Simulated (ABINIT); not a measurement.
Crystal: LiO.

```
CELL_PARAMETERS angstrom
2.67161 0.00000 0.00000
0.00000 2.67161 0.00000
0.00000 0.00000 2.13188
ATOMIC_POSITIONS crystal
O 0.50000 0.50000 0.50000
Li 0.00000 0.00000 0.00000
```

The cell comes from a database or a generator and needn't be the stable form of this composition.

- Program: ABINIT 10.8.3 (patched build)
- Task: single point
- Functional: PBE
- Potentials or basis: JTH PAW PBE v2.0
- Cutoff: 626 eV
- k mesh: 10 × 10 × 12
- Occupations: fermi-dirac, width 0.05 eV
- Spin: no spin polarisation

On this cell: pressure -1.8 GPa; largest force under 0.003 eV/Å; band gap on the k mesh none (metal or under the smearing width).

The same run follows on a disturbed copy (atoms moved at random, drawn with an rms of 0.05 Å):

```
O Li
1.0
     2.67161    0.00000    0.00000
     0.00000    2.67161    0.00000
     0.00000    0.00000    2.13188
O Li
1 1
Direct
  0.50258 0.48700 0.49423
  0.01446 0.01639 0.98202
```

**Question.** What changes?

**Answer.** The energy (extrapolated to zero smearing) moves by +2.7 meV/atom; pressure -1.5 GPa; largest force 0.130 eV/Å; band gap on the k mesh none (metal or under the smearing width).

Forces in eV/Å, atoms in the order of the input:
```
O    0.053  0.115 -0.027
Li  -0.053 -0.115  0.027
```

Stress tensor (GPa, compression positive):
```
 0.52  0.31 -0.06
 0.31  0.37 -0.14
-0.06 -0.14 -5.30
```

Caveats: an odd number of electrons without spin polarisation forces a metal; a magnetic or distorted state may lie lower.

Cost: of two timed runs behind this (PBE single point; inputs of 2 atoms), the shorter needed 14 s of wall time and the longer 49 s, on one thread of Arm Neoverse V2. Launch command: `abinit run.abi > log 2>&1`. The hosts were shared, so the times are rough.
